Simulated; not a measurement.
# HgTe (Coloradoite) (F-43m): a series of runs, part 2 of 2

Earlier steps stand in the parts before.

### Step 4. Single point, PBE, 31.89 Å³/atom (volume scaled by 0.96)

input.yaml

```yaml
crystal:
  lattice:
    - [0.0, 3.1710554852, 3.1710554852]
    - [3.1710554852, 0.0, 3.1710554852]
    - [3.1710554852, 3.1710554852, 0.0]
  atoms:
    - { symbol: Hg, position: [0.0, 0.0, 0.0] }
    - { symbol: Te, position: [0.75, 0.75, 0.75] }
hamiltonian:
  xc: pbe
  pseudopotentials: { kind: paw, source: jth }
kpoints:
  mp_grid: { grid: [7, 7, 7] }
scf:
  occupations: { method: fermi_dirac, width: 0.05 }
output:
  forces: true
  stress: true
  eigenvalues: true
```

Launch:

```
$ dft run input.yaml --threads 2 --pin off --max-ram 5120MiB --backend cpu --events-out ev --progress --plain --runs-dir out
```

It took 2.9 s on 2 threads of Arm Neoverse V1, shared host; peak memory 0.39 GiB.

The run converged. Its results:

| Property | Result |
| --- | --- |
| Free energy | -15885.6360 eV |
| Pressure | 7.4 GPa |
| Band gap on the k mesh | none (metal or under the smearing width) |

### Step 5. Single point, PBE, 32.55 Å³/atom (volume scaled by 0.98)

input.yaml: that of step 4 with these lines changed.

```diff
@@ -2,5 +2,5 @@
   lattice:
-    - [0.0, 3.1710554852, 3.1710554852]
-    - [3.1710554852, 0.0, 3.1710554852]
-    - [3.1710554852, 3.1710554852, 0.0]
+    - [0.0, 3.1929255244, 3.1929255244]
+    - [3.1929255244, 0.0, 3.1929255244]
+    - [3.1929255244, 3.1929255244, 0.0]
   atoms:
```

Launch:

```
$ dft run input.yaml --threads 2 --pin off --max-ram 5120MiB --backend cpu --events-out ev --progress --plain --runs-dir out
```

It took 2.7 s on 2 threads of Arm Neoverse V1, shared host; peak memory 0.39 GiB.

Results (log left out):

```yaml
Free_energy: -15885.6918 eV
Pressure: 6.0 GPa
Band_gap_on_the_k_mesh: none (metal or under the smearing width)
```

### Step 6. Single point, PBE, 33.22 Å³/atom

input.yaml: that of step 5 with these lines changed.

```diff
@@ -2,5 +2,5 @@
   lattice:
-    - [0.0, 3.1929255244, 3.1929255244]
-    - [3.1929255244, 0.0, 3.1929255244]
-    - [3.1929255244, 3.1929255244, 0.0]
+    - [0.0, 3.2145, 3.2145]
+    - [3.2145, 0.0, 3.2145]
+    - [3.2145, 3.2145, 0.0]
   atoms:
```

Potentials or basis: JTH PAW.

Launch:

```
$ dft run input.yaml --threads 2 --pin off --max-ram 5120MiB --backend cpu --events-out ev --progress --plain --runs-dir out
```

It took 2.8 s on 2 threads of Arm Neoverse V1, shared host; peak memory 0.39 GiB.

The run converged. Its results:

| Quantity | Value |
| --- | --- |
| Free energy | -15885.7367 eV |
| Pressure | 4.8 GPa |
| Band gap on the k mesh | none (metal or under the smearing width) |

### Step 7. Single point, PBE, 33.88 Å³/atom (volume scaled by 1.02)

input.yaml: that of step 6 with these lines changed.

```diff
@@ -2,5 +2,5 @@
   lattice:
-    - [0.0, 3.2145, 3.2145]
-    - [3.2145, 0.0, 3.2145]
-    - [3.2145, 3.2145, 0.0]
+    - [0.0, 3.2357886999, 3.2357886999]
+    - [3.2357886999, 0.0, 3.2357886999]
+    - [3.2357886999, 3.2357886999, 0.0]
   atoms:
```

Launch:

```
$ dft run input.yaml --threads 2 --pin off --max-ram 5120MiB --backend cpu --events-out ev --progress --plain --runs-dir out
```

Wall time 2.8 s (2 threads of Arm Neoverse V1, shared host); peak memory 0.39 GiB.

It converged, with:

```yaml
Free_energy: -15885.7720 eV
Pressure: 3.7 GPa
Band_gap_on_the_k_mesh: none (metal or under the smearing width)
```

### Step 8. Single point, PBE, 34.54 Å³/atom (volume scaled by 1.04)

input.yaml: that of step 7 with these lines changed.

```diff
@@ -2,5 +2,5 @@
   lattice:
-    - [0.0, 3.2357886999, 3.2357886999]
-    - [3.2357886999, 0.0, 3.2357886999]
-    - [3.2357886999, 3.2357886999, 0.0]
+    - [0.0, 3.2568009036, 3.2568009036]
+    - [3.2568009036, 0.0, 3.2568009036]
+    - [3.2568009036, 3.2568009036, 0.0]
   atoms:
```

Launch:

```
$ dft run input.yaml --threads 2 --pin off --max-ram 5120MiB --backend cpu --events-out ev --progress --plain --runs-dir out
```

Run time: 2.8 s. Hardware: 2 threads of Arm Neoverse V1, shared host; peak memory 0.4 GiB.

Results (log left out):

```yaml
Free_energy: -15885.7987 eV
Pressure: 2.7 GPa
Band_gap_on_the_k_mesh: none (metal or under the smearing width)
```

### Step 9. Single point, PBE, 35.21 Å³/atom (volume scaled by 1.06)

input.yaml: that of step 8 with these lines changed.

```diff
@@ -2,5 +2,5 @@
   lattice:
-    - [0.0, 3.2568009036, 3.2568009036]
-    - [3.2568009036, 0.0, 3.2568009036]
-    - [3.2568009036, 3.2568009036, 0.0]
+    - [0.0, 3.2775454177, 3.2775454177]
+    - [3.2775454177, 0.0, 3.2775454177]
+    - [3.2775454177, 3.2775454177, 0.0]
   atoms:
@@ -19 +19,5 @@
   eigenvalues: true
+  write_density: true
+  write_potential: true
+  elf: true
+  volumetric_format: npy
```

Potentials or basis: JTH PAW.

Launch:

```
$ dft run input.yaml --threads 2 --pin off --max-ram 5120MiB --backend cpu --events-out ev --progress --plain --runs-dir out
```

It took 4.2 s on 2 threads of Arm Neoverse V1, shared host; peak memory 0.41 GiB.

It converged, with:

```
Free energy            : -15885.8176 eV
Pressure               : 1.9 GPa
Band gap on the k mesh : none (metal or under the smearing width)
```

### Step 10. Equation of state, PBE

This step only gathers the single runs of the series.

What came out:

* Equilibrium volume: 36.92 Å³/atom (rough: see the caveat)
* Bulk modulus: 35 GPa (rough)

Energy against volume, from the lowest point:
```tsv
volume (Å³/atom)	energy (meV/atom)
31.223	124.74
31.887	90.81
32.551	62.94
33.215	40.47
33.880	22.83
34.544	9.49
35.208	0.00
```

Caveat: the minimum lies near or beyond the end of the volumes run. Spin-orbit coupling is left out, which matters for the levels of Hg, Te.

### Step 11. Band structure, PBE

input.yaml

```yaml
crystal:
  lattice:
    - [0.0, 3.2145, 3.2145]
    - [3.2145, 0.0, 3.2145]
    - [3.2145, 3.2145, 0.0]
  atoms:
    - { symbol: Hg, position: [0.0, 0.0, 0.0] }
    - { symbol: Te, position: [0.75, 0.75, 0.75] }
hamiltonian:
  xc: pbe
  pseudopotentials: { kind: nc, source: spms }
kpoints:
  mp_grid: { grid: [7, 7, 7] }
  band_path:
    path:
      - [[0.0, 0.0, 0.0], [0.5, 0.0, 0.5], [0.5, 0.25, 0.75], [0.375, 0.375, 0.75], [0.0, 0.0, 0.0], [0.5, 0.5, 0.5], [0.625, 0.25, 0.625], [0.5, 0.25, 0.75], [0.5, 0.5, 0.5], [0.375, 0.375, 0.75]]
      - [[0.625, 0.25, 0.625], [0.5, 0.0, 0.5]]
    npoints: 14
scf:
  occupations: { method: fermi_dirac, width: 0.05 }
  n_extra_bands: 6
output:
  forces: true
  stress: true
  eigenvalues: true
  fatbands: false
```

Potentials or basis: SPMS NC.

Launch:

```
$ dft run input.yaml --threads 2 --pin off --max-ram 5120MiB --backend cpu --events-out ev --progress --plain --runs-dir out
```

Wall time 13 s (2 threads of Arm Neoverse V1, shared host); peak memory 0.45 GiB.

The run converged. Its results:

```yaml
Free_energy: -7152.6435 eV
Pressure: 4.6 GPa
Band_gap_on_the_k_mesh: none (metal or under the smearing width)
```

Levels at the corners of the path, in eV from the Fermi level:
```
point  band 15  band 16  band 17  band 18  band 19  band 20  band 21  band 22
    Γ    -6.92    -0.73    -0.04    -0.04    -0.04     4.18     4.18     4.18
    X    -6.45    -5.56    -2.38    -2.38     1.86     2.42     8.22     8.94
    W    -6.27    -5.66    -2.78    -2.66     3.12     4.59     5.27     6.14
    K    -6.36    -5.59    -3.03    -1.98     2.21     3.98     7.02     7.20
    Γ    -6.92    -0.73    -0.04    -0.04    -0.04     4.18     4.18     4.18
    L    -6.60    -5.63    -1.06    -1.06     0.67     5.01     5.01     6.82
    U    -6.36    -5.59    -3.03    -1.98     2.21     3.98     7.02     7.20
    W    -6.27    -5.66    -2.78    -2.66     3.12     4.59     5.27     6.14
    L    -6.60    -5.63    -1.06    -1.06     0.67     5.01     5.01     6.82
    K    -6.36    -5.59    -3.03    -1.98     2.21     3.98     7.02     7.20
    U    -6.36    -5.59    -3.03    -1.98     2.21     3.98     7.02     7.20
    X    -6.45    -5.56    -2.38    -2.38     1.86     2.42     8.22     8.94
```

Caveat: spin-orbit coupling is left out, which moves the levels of the heavy elements.

### Step 12. Summary

```tsv
task	potentials or basis	cutoff (eV)	points for each segment of the path	gap on the mesh (eV)	pressure (GPa)
band structure	built-in PAW	420	14	none	4.6
equation of state	JTH PAW	870	-	-	-
band structure	SPMS NC	680	14	none	4.6
```

Alike in all rows: level PBE; no spin polarisation; cell as given; k mesh 7 × 7 × 7; smearing fermi-dirac 0.05 eV.

Caveats: spin-orbit coupling is left out, which moves the levels of the heavy elements (some runs); the minimum lies near or beyond the end of the volumes run (some runs).

Total energies depend on the potentials used, so only differences within one code and one set of settings carry meaning.
